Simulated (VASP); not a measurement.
# AlAs, levels at Γ with a hybrid functional: which settings are enough?

AlAs, F-43m (no. 216), 2 atoms in the cell. B3PW91 (libxc); PAW potentials As, Al (PBE set). VASP 6.6.1.

Wanted: direct gap at Γ within 0.02 eV; width of the valence levels at Γ within 0.03 eV; pressure within 0.3 GPa.

Exchange at q = 0: default.

POSCAR:
```
AlAs
1.0
    0.0000000000      2.8304000000      2.8304000000
    2.8304000000      0.0000000000      2.8304000000
    2.8304000000      2.8304000000      0.0000000000
As Al
1 1
Direct
    0.7500000000      0.7500000000      0.7500000000
    0.0000000000      0.0000000000      0.0000000000
```

The series start from k mesh: 4 x 4 x 4; ENCUT (eV): 450; PRECFOCK: Fast; NKRED: 1; LMAXFOCK: 4; EDIFF (eV): 1e-6; ALGO: Normal (ACE). Each series keeps the choices made before it, and each single choice may use up half of a tolerance. Times cover all steps of a run.

## k mesh

| k mesh | Direct gap at Γ (eV) | Width of the valence levels at Γ (eV) | Pressure (GPa) | Time (s) |
|---|---|---|---|---|
| 2 x 2 x 2 | 3.698 | 12.652 | 6.14 | 5.9 |
| 4 x 4 x 4 | 3.362 | 12.867 | 1.38 | 9.3 |
| 6 x 6 x 6 | 3.283 | 12.907 | 1.14 | 33 |
| 8 x 8 x 8 (reference) | 3.257 | 12.918 | 1.13 | 120 |

Chosen: 8 x 8 x 8; the next looser run is off by more than half of the tolerance, so convergence isn't shown beyond this value.

## ENCUT (eV)

| ENCUT (eV) | Direct gap at Γ (eV) | Width of the valence levels at Γ (eV) | Pressure (GPa) | Time (s) |
|---|---|---|---|---|
| 300 | 3.256 | 12.919 | 1.13 | 72 |
| 350 | 3.256 | 12.919 | 1.12 | 75 |
| 400 | 3.257 | 12.918 | 1.12 | 102 |
| 450 | 3.257 | 12.918 | 1.13 | 120 |
| 520 | 3.257 | 12.918 | 1.14 | 196 |
| 600 | 3.257 | 12.918 | 1.14 | 192 |
| 700 (reference) | 3.257 | 12.918 | 1.14 | 256 |

Chosen: 300, the loosest value from which every tighter one stays within half of the tolerance.

## PRECFOCK

| PRECFOCK | Direct gap at Γ (eV) | Width of the valence levels at Γ (eV) | Pressure (GPa) | Time (s) |
|---|---|---|---|---|
| Low | 3.256 | 12.919 | 1.15 | 53 |
| Fast | 3.256 | 12.919 | 1.13 | 72 |
| Normal | 3.256 | 12.919 | 1.13 | 159 |
| Accurate (reference) | 3.256 | 12.919 | 1.13 | 301 |

Chosen: Low.

## NKRED

| NKRED | Direct gap at Γ (eV) | Width of the valence levels at Γ (eV) | Pressure (GPa) | Time (s) |
|---|---|---|---|---|
| 2 | 3.376 | 12.865 | 1.11 | 10 |
| EVENONLY | 3.265 | 12.916 | 1.14 | 27 |
| 1 (reference) | 3.256 | 12.919 | 1.15 | 53 |

Chosen: EVENONLY.

## LMAXFOCK

| LMAXFOCK | Direct gap at Γ (eV) | Width of the valence levels at Γ (eV) | Pressure (GPa) | Time (s) |
|---|---|---|---|---|
| 2 | 3.266 | 12.915 | 1.14 | 24 |
| 4 | 3.265 | 12.916 | 1.14 | 27 |
| 6 (reference) | 3.265 | 12.916 | 1.14 | 27 |

Chosen: 2.

## EDIFF (eV)

| EDIFF (eV) | Direct gap at Γ (eV) | Width of the valence levels at Γ (eV) | Pressure (GPa) | Time (s) |
|---|---|---|---|---|
| 0.0001 | 3.268 | 12.915 | 1.12 | 17 |
| 1e-5 | 3.266 | 12.915 | 1.12 | 21 |
| 1e-6 | 3.266 | 12.915 | 1.14 | 24 |
| 1e-7 (reference) | 3.265 | 12.915 | 1.14 | 38 |

Chosen: 0.0001.

## ALGO

| ALGO | Direct gap at Γ (eV) | Width of the valence levels at Γ (eV) | Pressure (GPa) | Time (s) |
|---|---|---|---|---|
| Normal (ACE) | 3.268 | 12.915 | 1.12 | 17 |
| All | 3.265 | 12.915 | 1.14 | 39 |
| Damped, TIME 0.4 | 3.264 | 12.916 | 1.15 | 30 |
| Normal, LFOCKACE off | 3.268 | 12.915 | 1.12 | 39 |
| Normal, no PBE start | 3.266 | 12.914 | 1.17 | 28 |

Chosen: Normal (ACE); no other choice that stays within half of the tolerance saves 30 % of the time.

A joint check of all choices isn't shown.

## The input

INCAR.step1:
```
SYSTEM = AlAs
PREC     = Accurate       ! precision mode
ENCUT    = 300            ! plane-wave cutoff, eV
EDIFF    = 1E-5           ! SCF threshold, eV
ISMEAR   = 0              ! smearing method
SIGMA    = 0.02           ! smearing width, eV
LREAL    = .FALSE.        ! projectors in reciprocal space
LASPH    = .TRUE.         ! aspherical terms in the spheres
GGA_COMPAT= .FALSE.      
ALGO     = Normal         ! electronic algorithm
NELM     = 150            ! most SCF steps
ISIF     = 2              ! what is computed and relaxed
LWAVE    = .TRUE.         ! write WAVECAR
LCHARG   = .FALSE.        ! write CHGCAR
GGA      = PE             ! functional
NBANDS   = 11             ! bands
KPAR     = 4             
```

INCAR.step2, as INCAR.step1 but for:
```
- EDIFF = 1E-5
- LWAVE = .TRUE.
- GGA = PE
+ EDIFF = 1E-4
+ LWAVE = .FALSE.
+ ISTART = 1
+ GGA = LIBXC
+ LIBXC1 = HYB_GGA_XC_B3PW91
+ LHFCALC = .TRUE.
+ AEXX = 0.2
+ PRECFOCK = Low
+ HFRCUT = 0
+ EVENONLY = .TRUE.
+ LMAXFOCK = 2
```

KPOINTS:
```
Automatic mesh
0
Gamma
  8 8 8
  0 0 0
```

Commands (each step's output is kept before the next begins):
```
cat potpaw_PBE.64/As/POTCAR potpaw_PBE.64/Al/POTCAR > POTCAR
cp INCAR.step1 INCAR
mpirun -np 4 vasp_std > vasp.out
cp INCAR.step2 INCAR
mpirun -np 4 vasp_std > vasp.out
```

The chosen input took VASP 6.6.1 17 s on 4 cores (Intel Xeon 6975P-C (Granite Rapids)), a shared host.

## An input that fails: NKRED 5

VASP's message: internal error in FOCK_FCC: number of k-points incorrect 0 64 5 5 5 If you are not a developer, you should not encounter this problem. Please submit a bug report.

Changes against the starting input:
```
(step 2)
+ NKRED = 5
```
